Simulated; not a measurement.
Ti₂AlC: a sublattice moved along a line

Method: DFT r2SCAN, scalar-relativistic, plane waves, PAW. Settings: plane waves to 500 eV, k-mesh 12×12×4 (Γ-centred), Gaussian smearing 0.15 eV. No spin polarisation. Energies are free energies at this smearing, counted from the undisturbed cell; pressure is positive in compression.

Reference structure (relaxed at this level; it needn't be the usual structure):

```xyz
8
Lattice="3.0547 0.0000 0.0000 -1.5274 2.6455 0.0000 0.0000 0.0000 13.7182" Properties=species:S:1:pos:R:3 pbc="T T T"
Ti    0.0000    1.7637    1.1449
Ti    1.5274    0.8818    8.0040
Ti    1.5274    0.8818   12.5734
Ti    0.0000    1.7637    5.7142
Al    0.0000    1.7637   10.2887
Al    1.5274    0.8818    3.4296
C     0.0000    0.0000    0.0000
C     0.0000    0.0000    6.8591
```

Every Al atom is moved by x along the Cartesian unit vector (0.707, 0.707, 0.000); the cell and all other atoms stay fixed. The cell is metallic on the mesh throughout.

```
  x (Å)  ΔE (meV/cell) force along x on the moved atoms (eV/Å) pressure (GPa)
-0.2000          102.8                                     1.02             0.3
-0.1000              ?                                        ?             0.1
 0.0000            0.0                                     0.00             0.0
 0.1500           58.0                                    -0.77             0.2
```

(1) Give the withheld values.

Results:

(1) ΔE (meV/cell) at x (Å) = -0.1000: 25.9; force along x on the moved atoms (eV/Å) at x (Å) = -0.1000: 0.52.

Cost: 4 of the runs behind this (r2SCAN single point; inputs of 8 atoms) needed 18 to 82 s of wall time each, on 2 threads of AMD EPYC 7R43 (Zen 3) or Arm Neoverse V2. Launch command: `dft run input.yaml --threads 2 --pin off --max-ram 5120MiB --backend cpu --events-out ev --progress --plain --runs-dir out`. The hosts were shared, so the times are rough. The program was a development build.
